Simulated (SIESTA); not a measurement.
# TiS2 in SIESTA: the effect of basis

TiS2:

```
CELL_PARAMETERS angstrom
3.41200 0.00000 0.00000
-1.70600 2.95488 0.00000
0.00000 0.00000 5.69500
ATOMIC_POSITIONS crystal
Ti 0.00000 0.00000 0.00000
S 0.66667 0.33333 0.75000
S 0.33333 0.66667 0.25000
```

Alike in all runs:

* Program: SIESTA 5.4.2
* Task: single point
* Functional: PBE
* Potentials or basis: PseudoDojo 0.4 standard (PBE files)
* Grid cutoff: 800 Ry
* Energy shift: 0.003 Ry
* k mesh: 9 × 9 × 5
* Occupations: fermi-dirac, width 0.05 eV
* Spin: no spin polarisation

```csv
basis,pressure (GPa)
SZ,4.2
SZP,0.6
DZ,?
DZP,1.1
DZDP,1.0
TZP,1.0
TZDP,0.9
```

**Question.** What does the run with basis DZ give?

**Answer.** Pressure 2.4 GPa.

Caveats: the basis of atomic orbitals isn't converged, which shifts pressures, moduli and gaps; the basis has no polarisation orbitals (some runs).

Time and hardware: 7 timed runs behind this (PBE single point; inputs of 3 atoms) took 16 to 91 s of wall time each (median 45 s), on one thread of Intel Xeon 6975P-C (Granite Rapids). The hosts were shared, so the times are rough.
